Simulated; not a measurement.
# Bi2Te2S: do energies and stresses tell the same story?

Method: DFT PBE, scalar-relativistic, plane waves, PAW.

Settings: cutoff 420 eV, Γ-centred mesh 9×9×9 on the computed 5-atom cell, Gaussian smearing of 0.02 eV; no spin polarisation.

Relaxed cell: R-3m, a = 4.298 Å, b = 4.298 Å, c = 31.767 Å, α = 90.00°, β = 90.00°, γ = 120.00°, 5 atoms in the primitive cell. Whether it is the stable form of this composition wasn't checked.

Energies at zero smearing and pressures from the stress tensor, at volumes with shape and atoms relaxed:
```json
{"V (Å³/atom)": "30.826", "E − E(first) (meV/atom)": "0.00", "P (GPa)": "2.079"}
{"V (Å³/atom)": "31.842", "E − E(first) (meV/atom)": "-9.51", "P (GPa)": "1.008"}
{"V (Å³/atom)": "32.858", "E − E(first) (meV/atom)": "-13.61", "P (GPa)": "0.362"}
{"V (Å³/atom)": "33.875", "E − E(first) (meV/atom)": "-14.60", "P (GPa)": "0.014"}
{"V (Å³/atom)": "34.891", "E − E(first) (meV/atom)": "-14.13", "P (GPa)": "-0.213"}
{"V (Å³/atom)": "35.907", "E − E(first) (meV/atom)": "-13.27", "P (GPa)": "-0.243"}
```

**Question.** Check P = −dE/dV between neighbouring volumes, and get the bulk modulus from the pressures alone.

**Answer.** With 1 eV/Å³ = 160.2 GPa:
```tsv
middle V (Å³/atom)	−ΔE/ΔV (GPa)	mean P (GPa)
31.334	1.499	1.543
32.350	0.646	0.685
33.367	0.157	0.188
34.383	-0.074	-0.100
35.399	-0.136	-0.228
```

The two differ by 0.093 GPa at most. The mean of two end pressures misses the average over a step by about ΔV² P″/12, up to 0.051 GPa here; with that taken off 0.107 GPa remains, from the finite cutoff, the mesh or the relaxation's tolerance. Around V = 33.875 Å³/atom, the two neighbours give B = −V ΔP/ΔV = 33.875 × 0.575 / 2.032 = 9.6 GPa, against B0 = 7.9 GPa from the Birch–Murnaghan fit of the energies, which describes these points poorly (B0' = 30.6).

Spin–orbit coupling is left out, which can shift energies with elements as heavy as these. The cell holds layers, and where no dispersion correction was added their binding is poorly described.

Wall-clock times with 5 atoms in the input, where recorded: PBE cell relaxation, 2 min on 4 threads of Arm Neoverse V1; PBE single point, 2.2 min on one thread (processor not recorded); PBE fixed-volume relaxation (5 runs), 2.2 to 2.5 min each on one thread (processor not recorded). This isn't a like-for-like benchmark. Some hosts were shared with other jobs. The program was a development build.
